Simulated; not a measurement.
# SiO2 (Ama2): electric field gradients with PBE

Aim: the electric field gradients of SiO2 with PBE.

Program: an electronic-structure code. These are calculated values, not measurements. Logs are shortened: lines on timing, memory, paths and dates and some standing lists are left out, and cuts for length are marked.

## Step 1: The crystal as given

The structure is orthorhombic, space group Ama2 (No. 40). The conventional cell has a = 8.277 Å, b = 8.809 Å, c = 4.962 Å, α = 90.00°, β = 90.00°, γ = 90.00°. Around Si (site symmetry 1) lie 4 O at 1.61 Å. Around O (site symmetry 1) lie 2 Si at 1.61 Å. O (site symmetry 2) has 2 Si at 1.61 Å as nearest neighbours. O (site symmetry m) has 2 Si at 1.61 Å as nearest neighbours.

The cell comes from a database or a generator and needn't be the stable form of this composition.

## Step 2: Electric field gradients, PBE

Input file input.yaml:

```yaml
crystal:
  lattice:
    - [8.27706003, 0.0, 0.0]
    - [0.0, 4.40433797, 2.4810154021]
    - [0.0, -4.40433797, 2.4810154021]
  atoms:
    - { symbol: Si, position: [0.06267094, 0.65976343, 0.33132652] }
    - { symbol: Si, position: [0.56267094, 0.33132652, 0.65976343] }
    - { symbol: Si, position: [0.43732906, 0.65976343, 0.33132652] }
    - { symbol: Si, position: [0.93732906, 0.33132652, 0.65976343] }
    - { symbol: O, position: [0.95668027, 0.96807212, 0.53467447] }
    - { symbol: O, position: [0.5, 0.39658322, 0.39658322] }
    - { symbol: O, position: [0.04331973, 0.53467447, 0.96807212] }
    - { symbol: O, position: [0.75, 0.42638748, 0.73876801] }
    - { symbol: O, position: [0.45668027, 0.53467447, 0.96807212] }
    - { symbol: O, position: [0.25, 0.73876801, 0.42638748] }
    - { symbol: O, position: [0.54331973, 0.96807212, 0.53467447] }
    - { symbol: O, position: [0.0, 0.39658322, 0.39658322] }
kpoints:
  mp_grid: { grid: [4, 6, 6] }
scf:
  occupations: { method: fermi_dirac, width: 0.05 }
hamiltonian:
  xc: pbe
  pseudopotentials: { kind: all_electron, datasets: crystal }
output:
  forces: true
  stress: true
  eigenvalues: true
  efg: {}
  elf: true
  volumetric_format: npy
```

Potentials or basis: all-electron PAW datasets made for the crystal.

The run is started by

```sh
$ dft run input.yaml --threads 8 --pin off --max-ram 24576MiB --backend cpu --events-out ev --progress --plain --runs-dir out
```

Log:

```text
Warning: RAYON_NUM_THREADS=8 ignored (pool sized by the plan → 8); use --threads N
hamiltonian.pseudopotentials.datasets: crystal makes datasets for this crystal and solves the spheres of its atoms anew in each pass: cutoff 560.0 eV, the density's 2800.0 eV; for an error of 0.50 meV an atom under PBE, 6.0 meV for the cell; an energy difference from a run of another recipe may be off by several times the error for the cell, under r2SCAN by more, where some 0.1 meV an atom stays at smaller errors; O in spheres of 0.847 Å, 6 of its electrons in bands; Si in spheres of 0.762 Å, 4 of its electrons in bands, 8 on its site; only band paths and densities of states list, in semicore columns, the levels of the semicore shells that are solved separately: 2s of Si, 2p of Si
Engine: dft, x86_64-unknown-linux-gnu
Pseudopotentials: kind: all_electron
Pseudopotential: Si, paw, valence charge 12, recommended cutoff 560 eV (normal), crystal/all_electron/pbe/scalar/gaussian/Si, Koelling and Harmon's equation, gaussian nucleus
Pseudopotential: O, paw, valence charge 6, recommended cutoff 560 eV (normal), crystal/all_electron/pbe/scalar/gaussian/O, Koelling and Harmon's equation, gaussian nucleus
Functional definition: PBE
  parameter kappa = 0.804
  parameter beta = 0.06672455060314922
  exchange = pbe_x(kappa = kappa, mu = beta*pi^2/3)
  correlation = pbe_c(beta = beta)
Crystal: 12 atoms, lattice volume = 180.891 Å³
Basis set: ecut = 560 eV, 5451 PW (Γ), exchange–correlation on 144×90×90 points (8 copies of the dense FFT grid, shifted against one another)
Bands: 44, of which v1, the nominal top of the filled ones, is band 32 counted from 1 (31 counted from 0)
Symmetry: 4 space group operations
Space group: Ama2 (ITA 40), of the structure as read, at distance tolerance 5.7e-5 Å
k-points: 39 of 144 (time reversal used)
Non-local potential: Si, projectors of the file, l = 0: 1, l = 1: 1
Non-local potential: O, projectors of the file, l = 0: 1, l = 1: 2
PAW form: soft (Blöchl's): semilocal exchange-correlation on the pseudo side does not see the compensation charge
PAW one-centre angular grid: Si, 110 points (default); XC on its mesh's 1805 points in the sphere
PAW one-centre angular grid: O, 110 points (default); XC on its mesh's 1889 points in the sphere
Initial density: superposition of atomic densities (neutral atoms: chi_scale 0, normalization atom)
Initial wavefunctions: pseudopotential atomic-orbital guess
Functional: x = pbe(κ = 0.804, μ = 0.2195149727645171), c = pbe(β = 0.06672455060314922)
iter 1 solved again at ethr=6.92e-2 eV; its pass at ethr=1.00e-1 eV (dr2=4.43e1 eV) is discarded
SCF iter   1: F=—  HF=-47982.036344 eV  |F-HF|=—  |Δ(HF+E_count)|=         —  Δρ=1.66e-1  dr2=4.31e1  ethr=6.92e-2  ⟨swp⟩=2.1  Hψ=9857  notcnv=0
preconditioner: auto → Resta (q_TF=auto, 2.294 Å⁻¹)  ε∞=2.4  [insulator: Δε(μ)=7.998 eV  Ē_g=18.510 eV  σ=0.050 eV  W_gap=1.00  n_scr=36 (ndim 8)  ℏωp=22.1 eV  f_vac=0.138  D(μ)=0.00/eV (n_scr^D=0)  ε∞_Penn≈2.4]
iter 2 solved again at ethr=2.36e-3 eV; its pass at ethr=6.73e-2 eV (dr2=1.51e0 eV) is discarded
[... 49 lines left out ...]
  max |Σ_I F_I| component: 2.08e-5 eV/Å
--- Stress (GPa, compression-positive) ---
        4.421645       0.000000      -0.000000
        0.000000       4.337975       0.000000
       -0.000000       0.000000       4.600633
  P = ⅓ Tr σ = 4.4534 GPa (44.534 kbar)
  It holds what live shells' own plane waves past their cutoff add
--- PAW observables at the nuclei: V_zz in 10²¹ V/m², potentials from the cell's mean, atoms counted from 1 ---
  atom   1  Si V_zz =    -0.103672   η = 0.0466   by run symmetry: allowed
            electrostatic potential = -1353.320168 V   contact ρ = 12810.127810 e/Å³
  atom   2  Si V_zz =    -0.103672   η = 0.0466   by run symmetry: allowed
            electrostatic potential = -1353.320168 V   contact ρ = 12810.127810 e/Å³
  atom   3  Si V_zz =    -0.103672   η = 0.0466   by run symmetry: allowed
            electrostatic potential = -1353.320168 V   contact ρ = 12810.127810 e/Å³
  atom   4  Si V_zz =    -0.103672   η = 0.0466   by run symmetry: allowed
            electrostatic potential = -1353.320168 V   contact ρ = 12810.127810 e/Å³
  atom   5  O  V_zz =    +9.064006   η = 0.1567   by run symmetry: allowed
            electrostatic potential = -617.582692 V   contact ρ = 2153.964026 e/Å³
  atom   6  O  V_zz =    +8.930332   η = 0.1807   by run symmetry: allowed
            electrostatic potential = -617.553713 V   contact ρ = 2154.051411 e/Å³
  atom   7  O  V_zz =    +9.064006   η = 0.1567   by run symmetry: allowed
            electrostatic potential = -617.582692 V   contact ρ = 2153.964026 e/Å³
  atom   8  O  V_zz =    +9.120485   η = 0.1315   by run symmetry: allowed
            electrostatic potential = -617.549936 V   contact ρ = 2153.892226 e/Å³
  atom   9  O  V_zz =    +9.064006   η = 0.1567   by run symmetry: allowed
            electrostatic potential = -617.582692 V   contact ρ = 2153.964026 e/Å³
  atom  10  O  V_zz =    +9.120485   η = 0.1315   by run symmetry: allowed
            electrostatic potential = -617.549936 V   contact ρ = 2153.892226 e/Å³
  atom  11  O  V_zz =    +9.064006   η = 0.1567   by run symmetry: allowed
            electrostatic potential = -617.582692 V   contact ρ = 2153.964026 e/Å³
  atom  12  O  V_zz =    +8.930332   η = 0.1807   by run symmetry: allowed
            electrostatic potential = -617.553713 V   contact ρ = 2154.051411 e/Å³
--- Band table (eV; the first three rows and the last of 39) ---
  k-point 0: bands = ["-17.8882", "-17.4508", "-16.4633", "-15.8233", "-15.8222", "-15.7844", "-15.7741", "-15.7737", "-7.9299", "-6.8932", "-4.7349", "-4.2523", "-4.1415", "-4.0493", "-3.8719", "-3.7382", "-1.5449", "-1.3396", "-0.9393", "-0.8056", "-0.5595", "-0.3396", "-0.3073", "-0.2647", "-0.2636", "-0.2069", "0.5874", "0.6597", "0.7203", "1.0898", "1.3026", "1.4072", "7.2143", "9.5481", "10.1426", "10.4998", "10.6684", "11.5989", "11.7146", "11.9134"]
  k-point 1: bands = ["-17.8141", "-17.3708", "-16.5549", "-15.9076", "-15.8315", "-15.8269", "-15.7820", "-15.7818", "-7.7380", "-6.7105", "-4.9893", "-4.3286", "-4.1036", "-4.0121", "-3.7680", "-3.6344", "-1.5793", "-1.3693", "-0.9491", "-0.8600", "-0.5832", "-0.5430", "-0.3779", "-0.2570", "-0.2035", "-0.0575", "0.3941", "0.6780", "0.6996", "1.0812", "1.2178", "1.3699", "7.5930", "9.8473", "10.2512", "10.5786", "10.8205", "11.4921", "11.5437", "11.6473"]
  k-point 2: bands = ["-17.6168", "-17.1568", "-16.7943", "-16.2097", "-15.8409", "-15.8339", "-15.7981", "-15.7930", "-7.2627", "-6.2664", "-5.5138", "-4.5915", "-4.0031", "-3.8970", "-3.5812", "-3.4910", "-1.6491", "-1.4125", "-1.0693", "-1.0120", "-0.9232", "-0.5114", "-0.4664", "-0.1912", "-0.0570", "0.0701", "0.2371", "0.5740", "0.6922", "1.0033", "1.0093", "1.2930", "8.5258", "10.4808", "10.5039", "10.6670", "10.9594", "11.2787", "11.5356", "11.5826"]
  k-point 38: bands = ["-17.3073", "-17.3073", "-16.6171", "-16.6171", "-15.8275", "-15.8275", "-15.8218", "-15.8218", "-6.6001", "-6.6001", "-5.0017", "-5.0017", "-3.7762", "-3.7762", "-3.6706", "-3.6706", "-1.4157", "-1.4157", "-0.9514", "-0.9514", "-0.9096", "-0.9096", "-0.5170", "-0.5170", "-0.2854", "-0.2854", "0.3596", "0.3596", "0.8662", "0.8662", "1.1246", "1.1246", "9.8601", "9.8601", "10.2346", "10.2346", "11.1417", "11.1417", "11.8862", "11.8862"]
```

It took 38 s on 8 threads of Intel Xeon Platinum 8259CL at 2.50GHz (Skylake/Cascade Lake), shared host; peak memory 3.3 GiB.

What came out:

```
Free energy            : -47969.7095 eV
Pressure               : 4.5 GPa
Largest force          : 0.273 eV/Å
Band gap on the k mesh : 5.81 eV, direct
```

Forces in eV/Å, atoms in the order of the input:
```
Si   0.005  0.008  0.001
Si   0.005 -0.008  0.001
Si  -0.005  0.008  0.001
Si  -0.005 -0.008  0.001
O   -0.197 -0.176  0.014
O    0.000  0.000 -0.273
O    0.197  0.176  0.014
O    0.000  0.021  0.243
O   -0.197  0.176  0.014
O    0.000 -0.021  0.243
O    0.197 -0.176  0.014
O    0.000  0.000 -0.273
```

A k mesh can miss the band edges. As with any semilocal functional, this PBE gap is likely too small.
